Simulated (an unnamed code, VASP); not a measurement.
# Si54C53 (V_C1): VASP beside the unnamed code

Wanted: the spread between two codes on one cell, functional and k mesh. The cell is taken from a series of runs on this material, whose earlier steps may have relaxed, scaled, displaced or heated it; both programs get it as it stands.

Main program and level: unnamed code; plane waves, with VASP 6.6.1 beside it; r2SCAN.

## Step 1: The starting structure

The cell holds 107 atoms: 54 Si and 53 C. Its edges and angles: a = 8.959 Å, b = 8.959 Å, c = 14.655 Å, α = 90.0°, β = 90.0°, γ = 120.0°. It derives from SiC (SiC (P6_3mc)). Nearest the centre at fractional (0.556, 0.444, 0.542): Si27 at 1.60 Å, Si47 at 1.61 Å, Si53 at 1.63 Å, Si29 at 1.66 Å, C75 at 2.92 Å, C103 at 2.93 Å, C100 at 2.94 Å, C65 at 2.95 Å. The cell carries charge −2.

## Step 2: unnamed code: single point, r2SCAN

The unnamed code runs on its PAW soft_1 files.

A single point takes one fixed geometry, so differences don't come from the geometry; what else differs is listed under the comparison.

The input, input.yaml:

```yaml
crystal:
  checkpoint: "../qm2_M2.relax.run"
  host: checkpoint
total_charge: -2
basis:
  ecutwfc: 500
  xc_grid: 2
hamiltonian:
  xc: r2scan
  pseudopotentials: { kind: paw, paw: { folder: soft_1 } }
kpoints:
  mp_grid: { grid: [2, 2, 2], shift: [0.5, 0.5, 0.5] }
magnetization:
  spin_polarized: true
  initial_magnetization: 2
  spin_locking: { lock_magnetization: hard }
scf:
  occupations: { method: fermi_dirac, width: 0.01 }
  max_iter: 100
output:
  forces: true
  eigenvalues: true
  charged_corrections:
    epsilon: [7.09, 7.09, 7.35]
    static_epsilon: [10.43, 10.43, 10.95]
    defect_position: [0.555556, 0.444444, 0.541528]
  eigenstates: { localisation: true }
  populations: true
  efg: {}
  band_densities: [{ bands: [v1, v1] }, { bands: [c1, c1] }]
  write_density: true
  write_potential: true
  volumetric_format: npy
  elf: true
checkpoint:
  read: "../qm2_M2.relax.run"
  write: "../qm2_M2.point.run"
  compress: false
  write_wavefunctions: false
  write_every: 100000
```

Command:

```console
> dft run input.yaml --threads 8 --pin off --max-ram 15073MiB --backend cpu --events-out ev --progress --plain --runs-dir out
```

Numbers of over 12 decimals in the logs are rounded to 6 here.

Output:

```text
Warning: This run holds its total moment fixed (magnetization.spin_locking.lock_magnetization: hard) and mixes its density by anderson or broyden (scf.mixing.algorithm, typed or taken by auto). Slabs with a fixed moment have converged under broyden above another state at the same moment, at the default mixing steps and at smaller ones, and under scf.lower_state_search: standard, light or off a state that such a mixer [...]
crystal.checkpoint: the structure is that of <dir>, a `relax` run, at its step 7: its result, under r2scan at a charge of -2 e; 107 atoms read, 0 with a starting moment; crystal.structure_sha256 for this input is
Engine: dft, aarch64-unknown-linux-gnu
Pseudopotentials: kind: paw
Pseudopotential: Si, paw, valence charge 4, recommended cutoff 500 eV (meta_gga), soft_1/Si.paw
Pseudopotential: C, paw, valence charge 4, recommended cutoff 500 eV (meta_gga), soft_1/C.paw
Functional definition: r2SCAN
  parameter k0 = 0.174
  parameter k1 = 0.065
  parameter a1 = 4.9479
  exchange = r2scan_x(k0 = k0, k1 = k1, a1 = a1)
  correlation = r2scan_c
Crystal: 107 atoms, lattice volume = 1018.630 Å³
Basis set: ecut = 500 eV, 25889 PW (Γ), exchange–correlation on 144×144×216 points (8 copies of the dense FFT grid, shifted against one another)
Bands: 323, of which v1, the nominal top of the filled ones, is band 215 counted from 1 (214 counted from 0)
Symmetry: 1 space group operations
Space group: P1 (ITA 1), of the structure as read, at distance tolerance 1.0e-4 Å
Magnetic group: BNS 1.1 (UNI 1), of the structure as read, at distance tolerance 1.0e-4 Å
k-points: 4 of 8 (time reversal used)
Non-local potential: Si, projectors of the file, l = 0: 2, l = 1: 2, l = 2: 1
Non-local potential: C, projectors of the file, l = 0: 2, l = 1: 2, l = 2: 1
PAW form: soft (Blöchl's): semilocal exchange-correlation on the pseudo side does not see the compensation charge
PAW frozen core: Si, regenerated for the run's functional (the file was generated under x = pbe(κ = 0.804, μ = 0.219515), c = pbe(β = 0.066725))
PAW frozen core: C, regenerated for the run's functional (the file was generated under x = pbe(κ = 0.804, μ = 0.219515), c = pbe(β = 0.066725))
PAW one-centre angular grid: Si, 302 points (default); XC on 160 Gauss nodes
PAW one-centre angular grid: C, 302 points (default); XC on 219 of its mesh's 2255 points in the sphere
Initial density: read from a saved state, or passed on in memory by an earlier SCF of this step, an earlier step, the calling program or the single point that the run made first
Stability of the state it starts from, as read at its close in the collinear treatment: not read, because the mixer in use, unlike msr1, does not test its closes by its own steps (another_mixer); its run was given moments
Starting moments: Σ|m| = 2 μB on 107 of 107 sites; this step starts from the density that it was given
Initial wavefunctions: pseudopotential atomic-orbital guess — the wavefunctions supplied were not used: k-point sampling differs
Functional: x = r2scan, c = r2scan; τ floored in thin density (d = 2e-4 eV/Å³)
iter 1 solved again at ethr=2.07e-5 eV; its pass at ethr=3.10e-3 eV (dr2=8.91e-2 eV) is discarded
SCF iter   1: F=—  HF=-47843.224695 eV  |F-HF|=—  |Δ(HF+E_count)|=         —  Δρ=1.71e-3 (↑1.68e-3 ↓1.71e-3)  dr2=8.75e-2  dr2_τ=1.34e-3  dr2_m=1.62e-3  M=2.000 μB ∫|m|=2.166 μB  β_m=1.20  ethr=2.07e-5  ⟨swp⟩=10.4  Hψ=19767  notcnv=0  defer=2
preconditioner: auto → Resta (q_TF=auto, 2.363 Å⁻¹)  ε∞=4.3  [insulator: Δε(μ)=0.359 eV  Ē_g=13.373 eV  σ=0.010 eV  W_gap=1.00  n_scr=244 (ndim 8)  ℏωp=24.1 eV  f_vac=0.000  D(μ)=0.00/eV (n_scr^D=0)  ε∞_Penn≈4.3]
spin=Collinear: Resta preconditioning applied to the charge; magnetization (m = ρ↑ − ρ↓) channel mixes plain (no charge-response kernel on spin).
SCF iter   2: F=—  HF=-47843.233145 eV  |F-HF|=—  |Δ(HF+E_count)|=   8.45e-3  Δρ=1.20e-3 (↑1.18e-3 ↓1.20e-3)  dr2=4.20e-2  dr2_τ=1.39e-4  dr2_m=1.31e-4  M=2.000 μB ∫|m|=2.164 μB  β_m=1.20  ethr=2.03e-5  ⟨swp⟩=5.0  Hψ=5472  notcnv=0  defer=1  κ⁻¹=1.0e0(r=1)
SCF iter   3: F=—  HF=-47843.235781 eV  |F-HF|=—  |Δ(HF+E_count)|=   2.64e-3  Δρ=4.90e-4 (↑4.86e-4 ↓4.90e-4)  dr2=5.71e-3  dr2_τ=2.47e-5  dr2_m=4.86e-5  M=2.000 μB ∫|m|=2.164 μB  β_m=1.20  ethr=9.76e-6  ⟨swp⟩=6.6  Hψ=5711  notcnv=0  defer=2  κ⁻¹=6.6e-2(r=2)
[...]
k-point 3 ↓: bands = [... 211 lower, 10.2351, 10.4547, 12.4676, 13.0674, 13.4071, 13.5333, 13.6573, 13.8837, ... 104 higher]
--- Löwdin populations: 107 sites ---
  site symbol       q [e]    m [muB]
     0     Si      2.8859     0.0002
     1     Si      2.8844     0.0049
     2     Si      2.9042    -0.0000
     3     Si      2.9023     0.0006
     4     Si      2.8891     0.0050
     5     Si      2.9032     0.0004
     6      C      5.0497     0.0001
     7      C      5.0522     0.0010
     8      C      5.0349    -0.0005
     9      C      5.0353     0.0019
    10      C      5.0251     0.0400
    11      C      5.0369     0.0001
    12     Si      2.8882     0.0000
    13     Si      2.8859     0.0018
    14     Si      2.9054    -0.0006
    15     Si      2.9036     0.0018
    16     Si      2.9128     0.0361
    17     Si      2.9027     0.0002
    18      C      5.0493     0.0002
    19      C      5.0502     0.0012
    20      C      5.0362     0.0023
    21      C      5.0353     0.0011
    22      C      5.0067     0.0631
    23      C      5.0378     0.0011
[...]
99     Si      3.3491     0.2915
   100     Si      2.9029     0.0005
   101      C      5.0504     0.0004
   102      C      5.0183     0.0457
   103      C      5.0349     0.0002
   104      C      5.0326     0.0035
   105      C      5.0296     0.0359
   106      C      5.0369     0.0003
  spilling = 0.011082 (of n_electrons = 430.000000)
--- Band densities, each state counted as filled ---
  window                                       electrons  max residual (eV)  cut levels
  bands: [v1, v1]                    1.000000 + 1.000000             2.6e-4           0
  bands: [c1, c1]                    1.000000 + 1.000000             2.4e-4           0
```

Wall time 3.9 min (8 threads of Arm Neoverse V2, shared host); peak memory 14 GiB.

## Step 3: VASP: single point, r2SCAN

The same cell, functional, mesh and smearing now go to VASP, with its own data sets.

Lines of VASP's logs that name or quote its potential files are left out.

The input, INCAR:

```
SYSTEM = Si54C53
PREC = Accurate
ENCUT = 580
EDIFF = 1E-06
NELM = 200
ISMEAR = -1
SIGMA = 0.01
LREAL = Auto
ALGO = Normal
METAGGA = R2SCAN
LASPH = .TRUE.
NELECT = 430
NBANDS = 289
ISPIN = 2
MAGMOM = 0 0 0 0 0 0 0 0 0 0 0.01 0 0 -0 0 0 0 0 0.01 0 0 0 0 0 0 0 0.06 0 0.06 0 0 0 -0 0 0 0 0 0 0 0 0.01 0 0 0 0 0 0.07 0 0 0 0 0 0.06 0 0 0 -0 0 0.03 0 0 0 0 0 0.05 0 0 0 0 0 0 0 0.01 -0 0.04 0 0.03 -0 0 0.01 0.02 0 0 0 0 0 0 0.02 0 0 0 -0 0 -0 0 0 0.02 0.02 0 0.05 0 0 0.03 0 0 0.03 0
LORBIT = 11
LWAVE = .FALSE.
LCHARG = .FALSE.
ISIF = 2
ISYM = 0
NUPDOWN = 2
GGA_COMPAT = .FALSE.
LMIXTAU = .TRUE.
```

The input, POSCAR:

```
Si54C53
1.0
    8.9589150803      0.0000000000      0.0000000000
   -4.4794575402      7.7586480499      0.0000000000
    0.0000000000      0.0000000000     14.6546284706
Si C
54 53
Direct
    0.1124884287      0.2222666579      0.8319167853
    0.2206201920      0.1108896614      0.3340410243
    0.2255824234      0.1136098060      0.6645506327
[... 1 atom line left out ...]
    0.9992784608      0.0001003740      0.4997811392
[... 2 atom lines left out ...]
    0.2209254634      0.4427126202      0.3344136764
    0.2249820847      0.4451493290      0.6648836746
[... 1 atom line left out ...]
    0.9991973285      0.3341610830      0.5001158943
[... 5 atom lines left out ...]
    0.9967147324      0.6653635785      0.5008453117
[... 1 atom line left out ...]
    0.4469981670      0.2252739434      0.8293912001
    0.5548485483      0.1113041531      0.3343899743
    0.5552594826      0.1134643103      0.6648091162
[... 1 atom line left out ...]
    0.3316201527      0.9986761105      0.5004457895
[... 1 atom line left out ...]
    0.4460204871      0.5552520158      0.8309138575
    0.5536477023      0.4434889731      0.3344772469
    0.5637183262      0.4568630953      0.6502228216
[... 1 atom line left out ...]
    0.3557751848      0.3363568469      0.5019798642
[... 2 atom lines left out ...]
    0.5554988489      0.7755219025      0.3357940322
    0.5552903382      0.7780802637      0.6654919972
[... 1 atom line left out ...]
    0.3337116942      0.6647572332      0.5006783605
[... 5 atom lines left out ...]
    0.6658622273      0.0003932255      0.4998136381
[... 1 atom line left out ...]
    0.7785959329      0.5556575963      0.8314286036
    0.8858584255      0.4430207297      0.3347719877
    0.8881421299      0.4455318297      0.6650552886
[... 1 atom line left out ...]
    0.6448889637      0.3398806300      0.5030699803
[... 2 atom lines left out ...]
    0.8847245965      0.7754417580      0.3356700723
    0.8903496242      0.7781997073      0.6655269481
[... 1 atom line left out ...]
    0.6577171616      0.6463763828      0.5108998104
[... 3 atom lines left out ...]
    0.1122535015      0.2224628167      0.7076094440
[... 1 atom line left out ...]
    0.2198390995      0.1085626923      0.5405271033
[... 5 atom lines left out ...]
    0.2247059167      0.4417803324      0.5405651365
[... 2 atom lines left out ...]
    0.9984751720      0.6662126321      0.3750633951
[... 5 atom lines left out ...]
    0.3315277001      0.9991426293      0.3746541722
    0.4487184674      0.2292459465      0.7049609445
[... 1 atom line left out ...]
    0.5542760006      0.1102109331      0.5406982798
[... 2 atom lines left out ...]
    0.3306489867      0.3317814141      0.3738518078
    0.4458456053      0.5565401308      0.7075049991
    0.5548875271      0.4442705626      0.2082111850
[... 2 atom lines left out ...]
    0.3317587397      0.6659057695      0.3749573629
[... 2 atom lines left out ...]
    0.5558672071      0.7790210757      0.5413920765
[... 3 atom lines left out ...]
    0.7781954411      0.2225556378      0.7076443696
[... 4 atom lines left out ...]
    0.6642429455      0.3324001367      0.3747178248
    0.7800755603      0.5572339803      0.7083794887
[... 1 atom line left out ...]
    0.8826410650      0.4423845008      0.5406851819
[... 2 atom lines left out ...]
    0.6638960049      0.6634962876      0.3785197796
    0.7785686927      0.8892023181      0.7078907413
[... 1 atom line left out ...]
    0.8904410825      0.7804332025      0.5415714119
    0.7780563626      0.8884537749      0.0420630707
```

The input, KPOINTS:

```
Points of the shifted mesh
8
Reciprocal
 0.2500000000  0.2500000000  0.2500000000 1
 0.2500000000  0.2500000000  0.7500000000 1
 0.2500000000  0.7500000000  0.2500000000 1
 0.2500000000  0.7500000000  0.7500000000 1
 0.7500000000  0.2500000000  0.2500000000 1
 0.7500000000  0.2500000000  0.7500000000 1
 0.7500000000  0.7500000000  0.2500000000 1
 0.7500000000  0.7500000000  0.7500000000 1
```

PAW data sets: Si and C (PBE family, release 64).

Command:

```console
> export OMP_NUM_THREADS=3
> mpirun -np 1 vasp_std
```

Output:

```text
[banner, memory and clock lines left out]
running    1 mpi-ranks, on    1 nodes
[...]
Offloading initialized ...    1 GPUs detected
[...]
|                                                                             |
|               ----> ADVICE to this user running VASP <----                  |
|                                                                             |
|     You enforced a specific xc type in the INCAR file but a different       |
|     [... a line on the potential file left out ...]
|     I HOPE YOU KNOW WHAT YOU ARE DOING!                                     |
|                                                                             |

 LDA part: xc-table for (None), standard interpolation
 POSCAR, INCAR and KPOINTS ok, starting setup
[...]
entering main loop
       N       E                     dE             d eps       ncg     rms          rms(c)
DAV:   1     0.129848411673E+04    0.12985E+04   -0.22117E+05  9248   0.154E+03
DAV:   2    -0.100671870968E+04   -0.23052E+04   -0.21739E+04 11248   0.264E+02
DAV:   3    -0.116633212944E+04   -0.15961E+03   -0.15765E+03 11232   0.646E+01
DAV:   4    -0.116963386354E+04   -0.33017E+01   -0.32855E+01 11056   0.101E+01
DAV:   5    -0.116972010706E+04   -0.86244E-01   -0.86114E-01 11208   0.150E+00BRMIX: very serious problems
 the old and the new charge density differ
 old charge density:   428.00000 new  430.00000
    0.745E+01
DAV:   6    -0.998508419083E+03    0.17121E+03   -0.26150E+02 10496   0.232E+01    0.424E+01
DAV:   7    -0.999398546334E+03   -0.89013E+00   -0.43731E+01 11072   0.976E+00    0.175E+01
DAV:   8    -0.999919635688E+03   -0.52109E+00   -0.18462E+00 10712   0.246E+00    0.438E+00
DAV:   9    -0.999961191934E+03   -0.41556E-01   -0.13891E-01 10536   0.725E-01    0.150E+00
[...]
DAV:  16    -0.999972819838E+03   -0.45238E-05   -0.45066E-06  9496   0.432E-03    0.562E-03
DAV:  17    -0.999972821742E+03   -0.19036E-05   -0.78308E-07  5872   0.189E-03    0.279E-03
DAV:  18    -0.999972822491E+03   -0.74853E-06   -0.36560E-07  5552   0.127E-03
   1 F= -.99997282E+03 E0= -.99997282E+03  d E =-.990021E-11  mag=     1.9993
```

OUTCAR, selected parts (step 3):

```text
  FREE ENERGIE OF THE ION-ELECTRON SYSTEM (eV)
  ---------------------------------------------------
  free  energy   TOTEN  =      -999.9728224906 eV

  energy  without entropy=     -999.9728224906  energy(sigma->0) =     -999.97282249

 magnetization (x)
# of ion       s       p       d       tot
------------------------------------------
    1        0.000   0.000   0.000   0.000
    2        0.000   0.002   0.000   0.002
    3        0.001  -0.000   0.000   0.001
    4        0.000   0.000   0.000   0.000
    5        0.001   0.004   0.000   0.005
    6       -0.000   0.000   0.000   0.000
    7       -0.000   0.000   0.000  -0.000
    8       -0.000   0.000   0.000   0.000
    9        0.001  -0.000   0.000   0.001
   10        0.000   0.001   0.000   0.001
   11        0.006   0.015   0.000   0.021
   12       -0.000   0.000   0.000   0.000
   13        0.000  -0.000   0.000   0.000
[...]
--------------------------------------------------
tot          0.234   0.620   0.000   0.854
```

The run ends at a pressure of 26.96 GPa, with forces up to 0.24 eV/Å.

## Step 4: Differences

Known differences besides the potentials themselves: VASP starts from the moments at which the unnamed code ended; VASP keeps PBE cores, the unnamed code makes them for the functional; the cutoff is 500 eV in the unnamed code and 580 eV in VASP (PREC = Accurate, projectors in real space); site moments are counted in spheres of each program's own size. Total energies have different zeros and are not compared.

Compared:

| quantity | unnamed code | VASP | difference |
| --- | --- | --- | --- |
| total moment, fixed by the input (μB) | 2.00 | 2.00 | 0.00 |
| moment on Si47 (μB) | 0.07 | 0.12 | -0.04 |
| moment on Si53 (μB) | 0.07 | 0.11 | -0.04 |
| moment on Si29 (μB) | 0.06 | 0.10 | -0.04 |
| moment on Si27 (μB) | 0.06 | 0.09 | -0.03 |

Forces on 9 of the 107 atoms, those with the largest forces and the largest differences (eV/Å; atoms numbered as in POSCAR):

| atom | unnamed code x, y, z | VASP x, y, z |
| --- | --- | --- |
| Si3 | 0.070, -0.004, 0.161 | 0.068, -0.006, 0.154 |
| Si23 | 0.173, -0.082, -0.007 | 0.174, -0.085, -0.002 |
| Si27 | -0.097, 0.011, 0.180 | -0.095, 0.015, 0.191 |
| Si29 | -0.048, 0.059, -0.119 | -0.053, 0.049, -0.126 |
| Si47 | 0.101, -0.013, -0.135 | 0.103, -0.023, -0.139 |
| Si51 | 0.067, -0.036, 0.177 | 0.067, -0.036, 0.175 |
| Si53 | -0.084, 0.010, -0.027 | -0.082, 0.024, -0.025 |
| C97 | 0.185, -0.079, -0.115 | 0.183, -0.077, -0.128 |
| C103 | 0.062, -0.041, -0.020 | 0.061, -0.045, -0.037 |

The forces differ by 3.4 meV/Å r.m.s., which is 6.1 % of the r.m.s. force of 0.055 eV/Å (both taken over all components). The cell carries a charge of -2 e against a uniform background, so its pressure also hangs on how the neutralising background is counted, and in a defect's cell a gap may be the spacing between its levels.

## Step 5: Summary of results

| Item | Value |
| --- | --- |
| r.m.s. force difference (single point, r2SCAN) | 3.4 meV/Å |

In words: The r.m.s. force difference is 3.4 meV/Å (single point, r2SCAN), within the 12 meV/Å picked in this series as the mark of a large difference. Such differences can come from data sets, numerical settings and the points named under the comparisons, not from the functional's error against experiment.

[Lines on the potential files, build, host, timing and source positions are cut from VASP's logs without a mark.]

[Logs are printed without paths, hosts, clocks, repeated set-up lines and the standing remarks that a program may print on its own settings, such as how far it seeks lower states.]

[Hosts, paths, dates, database ids (printed as entryN), source tags and the programs' standing remarks are cut or masked in the printed files.]

[VASP runs that did not converge can be left out without a line of their own.]
